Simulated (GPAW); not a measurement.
# InRh (Pm-3m) in GPAW: single point with PBE

Aim: the single point of InRh with PBE.

Program: GPAW 26.7.0. These are calculated values, not measurements. Logs are shortened: lines on timing, memory, paths and dates and some standing lists are left out, and cuts for length are marked. The log counts tension as positive stress, the text compression.

## Step 1: The structure

Symmetry: Pm-3m, No. 221, cubic system. The conventional cell has a = 3.196 Å, b = 3.196 Å, c = 3.196 Å, α = 90.00°, β = 90.00°, γ = 90.00°. Around In (site symmetry m-3m) lie 8 Rh at 2.77 Å. Rh (site symmetry m-3m) has 8 In at 2.77 Å as nearest neighbours.

## Step 2: Single point, PBE

run.py reads:

```python
from ase.dft.bandgap import bandgap
from ase.io import read, write
from ase.units import GPa
from gpaw import GPAW, PW

atoms = read('POSCAR')

calc = GPAW(mode=PW(400),
            xc='PBE',
            kpts={'size': (7, 7, 7), 'gamma': True},
            occupations={'name': 'fermi-dirac', 'width': 0.05},
            nbands=25,
            maxiter=120,
            txt='gpaw.txt')
atoms.calc = calc
energy = atoms.get_potential_energy()
forces = atoms.get_forces()
stress = atoms.get_stress()
calc.write('gs.gpw')
write('result.traj', atoms)
print(f'Energy: {energy:.6f} eV')
print('Forces (eV/A):')
print(forces.round(4))
print('Stress (GPa):', (stress / GPa).round(3))
print('Fermi level:', round(calc.get_fermi_level(), 4), 'eV')
print(f'Gap: {bandgap(calc)[0]:.4f} eV, direct: {bandgap(calc, direct=True)[0]:.4f} eV')
```

POSCAR reads:

```
InRh
1.0
    3.1960000000      0.0000000000      0.0000000000
    0.0000000000      3.1960000000      0.0000000000
    0.0000000000      0.0000000000      3.1960000000
In Rh
1 1
Direct
    0.5000000000      0.5000000000      0.5000000000
    0.0000000000      0.0000000000      0.0000000000
```

Potentials or basis: GPAW PAW data sets (gpaw-data 1.2.1), pw.

The run is started by

```console
> OMP_NUM_THREADS=1 python run.py
```

gpaw.txt:

```text
__  _  _
 | _ |_)|_||  |
 |__||  | ||/\| - 26.7.0

Input parameters:
  mode=PW(ecut=400.0),
  kpts=MonkhorstPack(size=(7, 7, 7), gamma=True),
  maxiter=120,
  nbands=25,
  occupations=Occupations(name='fermi-dirac', width=0.05),
  xc=XC(name='PBE')

Diagonalizing LCAO Hamiltonian
Converting LCAO to pw mode
   .-------.
  /|       |
 * |       |
 | |  In   |
 | .-------.
 |/       /
 Rh------*

Atoms  # Å, Bohr magnetons
|   | symbol |        x |        y |        z |    initial magnetic moments |
|---|--------|----------|----------|----------|-----------------------------|
| 0 |     In | 1.598000 | 1.598000 | 1.598000 | ( 0.0000,  0.0000,  0.0000) |
| 1 |     Rh | 0.000000 | 0.000000 | 0.000000 | ( 0.0000,  0.0000,  0.0000) |

Unit cell  # Å
| periodic |        x |        y |        z |  lengths |    angles |
|----------|----------|----------|----------|----------|-----------|
|      yes | 3.196000 | 0.000000 | 0.000000 | 3.196000 | 90.000000 |
|      yes | 0.000000 | 3.196000 | 0.000000 | 3.196000 | 90.000000 |
|      yes | 0.000000 | 0.000000 | 3.196000 | 3.196000 | 90.000000 |

Number of symmetries: 48
Symmetry operations  # r_c * U_cc + t_c -> r_c
|    | kind |            matrix            |
|----|------|------------------------------|
|  0 |  E   |  1, 0, 0,  0, 1, 0,  0, 0, 1 |
|  1 |  σ   |  1, 0, 0,  0, 1, 0,  0, 0,-1 |
|  2 |  σ   |  1, 0, 0,  0, 0, 1,  0, 1, 0 |
|  3 |  C4  |  1, 0, 0,  0, 0, 1,  0,-1, 0 |
|  4 |  C4  |  1, 0, 0,  0, 0,-1,  0, 1, 0 |
|  5 |  σ   |  1, 0, 0,  0, 0,-1,  0,-1, 0 |
|  6 |  σ   |  1, 0, 0,  0,-1, 0,  0, 0, 1 |
|  7 |  C2  |  1, 0, 0,  0,-1, 0,  0, 0,-1 |
|  8 |  σ   |  0, 1, 0,  1, 0, 0,  0, 0, 1 |
|  9 |  C2  |  0, 1, 0,  1, 0, 0,  0, 0,-1 |
| 10 |  C3  |  0, 1, 0,  0, 0, 1,  1, 0, 0 |
| 11 |  S6  |  0, 1, 0,  0, 0, 1, -1, 0, 0 |
| 12 |  S6  |  0, 1, 0,  0, 0,-1,  1, 0, 0 |
| 13 |  C3  |  0, 1, 0,  0, 0,-1, -1, 0, 0 |
| 14 |  C4  |  0, 1, 0, -1, 0, 0,  0, 0, 1 |
| 15 |  S4  |  0, 1, 0, -1, 0, 0,  0, 0,-1 |
| 16 |  C3  |  0, 0, 1,  1, 0, 0,  0, 1, 0 |
| 17 |  S6  |  0, 0, 1,  1, 0, 0,  0,-1, 0 |
| 18 |  σ   |  0, 0, 1,  0, 1, 0,  1, 0, 0 |
| 19 |  C4  |  0, 0, 1,  0, 1, 0, -1, 0, 0 |
| 20 |  C2  |  0, 0, 1,  0,-1, 0,  1, 0, 0 |
| 21 |  S4  |  0, 0, 1,  0,-1, 0, -1, 0, 0 |
| 22 |  S6  |  0, 0, 1, -1, 0, 0,  0, 1, 0 |
| 23 |  C3  |  0, 0, 1, -1, 0, 0,  0,-1, 0 |
| 24 |  S6  |  0, 0,-1,  1, 0, 0,  0, 1, 0 |
| 25 |  C3  |  0, 0,-1,  1, 0, 0,  0,-1, 0 |
| 26 |  C4  |  0, 0,-1,  0, 1, 0,  1, 0, 0 |
| 27 |  σ   |  0, 0,-1,  0, 1, 0, -1, 0, 0 |
| 28 |  S4  |  0, 0,-1,  0,-1, 0,  1, 0, 0 |
| 29 |  C2  |  0, 0,-1,  0,-1, 0, -1, 0, 0 |
| 30 |  C3  |  0, 0,-1, -1, 0, 0,  0, 1, 0 |
| 31 |  S6  |  0, 0,-1, -1, 0, 0,  0,-1, 0 |
| 32 |  C4  |  0,-1, 0,  1, 0, 0,  0, 0, 1 |
| 33 |  S4  |  0,-1, 0,  1, 0, 0,  0, 0,-1 |
| 34 |  S6  |  0,-1, 0,  0, 0, 1,  1, 0, 0 |
| 35 |  C3  |  0,-1, 0,  0, 0, 1, -1, 0, 0 |
| 36 |  C3  |  0,-1, 0,  0, 0,-1,  1, 0, 0 |
| 37 |  S6  |  0,-1, 0,  0, 0,-1, -1, 0, 0 |
| 38 |  σ   |  0,-1, 0, -1, 0, 0,  0, 0, 1 |
| 39 |  C2  |  0,-1, 0, -1, 0, 0,  0, 0,-1 |
| 40 |  σ   | -1, 0, 0,  0, 1, 0,  0, 0, 1 |
| 41 |  C2  | -1, 0, 0,  0, 1, 0,  0, 0,-1 |
| 42 |  C2  | -1, 0, 0,  0, 0, 1,  0, 1, 0 |
| 43 |  S4  | -1, 0, 0,  0, 0, 1,  0,-1, 0 |
| 44 |  S4  | -1, 0, 0,  0, 0,-1,  0, 1, 0 |
| 45 |  C2  | -1, 0, 0,  0, 0,-1,  0,-1, 0 |
| 46 |  C2  | -1, 0, 0,  0,-1, 0,  0, 0, 1 |
| 47 |  i   | -1, 0, 0,  0,-1, 0,  0, 0,-1 |

BZ-sampling:
  Number of BZ points: 343
  Number of IBZ points: 20

  Monkhorst-Pack size: [7, 7, 7]
  Monkhorst-Pack shift: [0, 0, 0]

K-points  # in reciprocal-cell coordinates
|     |                                coordinates |     weight |
|-----|--------------------------------------------|------------|
|   0 | (  0.00000000,   0.00000000,   0.00000000) | 0.00291545 |
|   1 | (  0.14285714,   0.00000000,   0.00000000) | 0.01749271 |
|   2 | (  0.14285714,   0.14285714,   0.00000000) | 0.03498542 |
|   3 | (  0.14285714,   0.14285714,   0.14285714) | 0.02332362 |
|   4 | (  0.28571429,   0.00000000,   0.00000000) | 0.01749271 |
|   5 | (  0.28571429,   0.14285714,   0.00000000) | 0.06997085 |
|   6 | (  0.28571429,   0.14285714,   0.14285714) | 0.06997085 |
|   7 | (  0.28571429,   0.28571429,   0.00000000) | 0.03498542 |
|   8 | (  0.28571429,   0.28571429,   0.14285714) | 0.06997085 |
|   9 | (  0.28571429,   0.28571429,   0.28571429) | 0.02332362 |
| ... |                                            |            |
|  19 | (  0.42857143,   0.42857143,   0.42857143) | 0.02332362 |

Plane wave coefficients: 619
Cutoff: 400.0 eV

Spin-components: 1 (collinear spins)
Bands:           25
Projectors:      12
Spin-degeneracy: 2
Datatype:        complex128

Parallelization:
  kpt:    1
  domain: 1
  band:   1

Density:
  Valence electrons: 28.0
  Components: 1
  Grid points: [15 15 15]
  Charge: 0.0  # |e|

Potential:
  Grid points: [15 15 15]

species:
  In:
    name:    Indium
    Z:       49.0
    valence: 13
    core:    36
    charge:  0.0  # [|e|]
    compensation charges:
      type: gauss
      rc: 0.36  # [Å]
      lmax: 2
    cutoffs:
      filter: 2.09  # [Å]
      core: 2.48  # [Å]
    projectors
    | kind |    occ | energy [eV] | rcut [Å] |
    |------|--------|-------------|----------|
    |   5s |  2.000 |      -8.203 |    1.185 |
    |   5p |  1.000 |      -2.521 |    1.244 |
    |   4d | 10.000 |     -18.629 |    1.148 |
    |    s |        |      19.008 |    1.185 |
    |    p |        |      24.691 |    1.244 |
    |    d |        |       8.583 |    1.148 |

    Using partial waves for In as LCAO basis

  Rh:
    name:    Rhodium
    Z:       45.0
    valence: 15
    core:    30
    charge:  0.0  # [|e|]
    compensation charges:
      type: gauss
      rc: 0.38  # [Å]
      lmax: 2
    cutoffs:
      filter: 2.48  # [Å]
      core: 2.35  # [Å]
    projectors
    | kind |    occ | energy [eV] | rcut [Å] |
    |------|--------|-------------|----------|
    |   5s |  1.000 |      -4.297 |    1.270 |
    |   4p |  6.000 |     -50.429 |    1.381 |
    |   5p |  0.000 |      -0.852 |    1.381 |
    |   4d |  8.000 |      -5.942 |    1.244 |
    |    s |        |      22.915 |    1.270 |
    |    d |        |      21.270 |    1.244 |

    Using partial waves for Rh as LCAO basis

Reference energy: -290110.066660  # eV

eigensolver:
  PPCG
  Converge bands: occupied
  niter=2

density mixing:
  MSR1-Mixer
  Pratt-step length: 0.05
  Maximum mixing coefficient: 0.75
  Old densities: 10
  SVD Regularization: 0.005
  Good broyden scale: 1.0
  Trust region scale: 1.0
  Backstep threshold: 4.0
  History deletion threshold: 6.0
  Fourier metric: weight=20.0, sigma=0.015

occupation numbers:
  Fermi-Dirac:
    width: 0.0500  # eV

poisson solver:
  ecut: 3200.0  # eV

xc functional:
  name: PBE with 2 nearest neighbor stencil

convergence criteria:
- Maximum [total energy] change in last 3 cyles: 0.0005 eV / valence electron
- Maximum integral of absolute [dens]ity change: 0.0001 electrons / valence electron
- Maximum integral of absolute [eigenst]ate change: 4e-08 eV^2 / valence electron
maximum number of iterations: 120

SCF iterations
|iter     | |      energy | eigst |  dens |
|---------|-|-------------|-------|-------|
|iter:   1| |  -10.986010 | -0.13 |       |
|iter:   2| |  -10.935799 | -2.56 | -1.36 |
|iter:   3| |  -10.713386 | -2.38 | -1.40 |
|iter:   4| |  -10.701053 | -3.30 | -1.85 |
|iter:   5| |  -10.701256c| -4.27 | -2.45 |
|iter:   6| |  -10.700823c| -4.79 | -2.67 |
|iter:   7| |  -10.700836c| -6.00 | -3.32 |
|iter:   8| |  -10.700837c| -6.93 | -3.91 |
|iter:   9| |  -10.700837c| -7.69c| -4.84c|

Converged in 9 steps
Energy contributions relative to reference atoms: (reference = -290110.066660)

Energy contributions:
  Kinetic:          20.985806
  Coulomb:         -19.069283
  Zero:              0.193142
  External:          0.000000
  Xc:              -12.804556
  Entropy:          -0.011893
  Spinorbit:         0.000000
  ----------------------------
  Free energy:     -10.706783
  Extrapolated:    -10.700837

dipole moment: (-9.480582, -9.480582, -9.480582)  # |e|*Ang

Fermi level: 11.224
Eigenvalues  # (at kpt = [0.000, 0.000, 0.000])
| band index |      eig [eV] | occ [0-2] |
|------------|---------------|-----------|
|          0 |       -34.970 |     2.000 |
|        ... |               |           |
|          6 |        -3.292 |     2.000 |
|          7 |        -3.292 |     2.000 |
|          8 |         0.678 |     2.000 |
|          9 |         7.767 |     2.000 |
|         10 |         7.767 |     2.000 |
|         11 |         9.930 |     2.000 |
|         12 |         9.930 |     2.000 |
|         13 |         9.930 |     2.000 |
|         14 |        15.708 |     0.000 |
|         15 |        15.708 |     0.000 |
|         16 |        15.708 |     0.000 |
|         17 |        22.157 |     0.000 |
|         18 |        22.861 |     0.000 |
|         19 |        22.861 |     0.000 |
|         20 |        27.444 |     0.000 |
|         21 |        27.444 |     0.000 |
|        ... |               |           |
|         24 |        34.477 |     0.000 |

No gap
No difference between direct/indirect transitions

Forces  # eV/Ang
|        x |        y |        z |
|----------|----------|----------|
|  0.00000 |  0.00000 |  0.00000 |  # In   0
| -0.00000 | -0.00000 | -0.00000 |  # Rh   1

Stress tensor  # eV/Ang^3
|         x |         y |         z |
|-----------|-----------|-----------|
| -0.015023 |  0.000000 |  0.000000 |
|  0.000000 | -0.015023 |  0.000000 |
|  0.000000 |  0.000000 | -0.015023 |

# Writing to gs.gpw (mode='')
```

Run time: 8.5 s. Hardware: 1 thread of Intel Xeon Platinum 8259CL at 2.50GHz (Skylake/Cascade Lake), shared host; peak memory 0.14 GiB.

These settings aren't checked as converged: the numbers below hold their error.

Results:

* Free energy: -10.7068 eV
* Pressure: 2.4 GPa
* Band gap on the k mesh: none (metal or under the smearing width)

Caveat: the cutoff is short for stress and forces, so pressures can be off by a GPa or more.
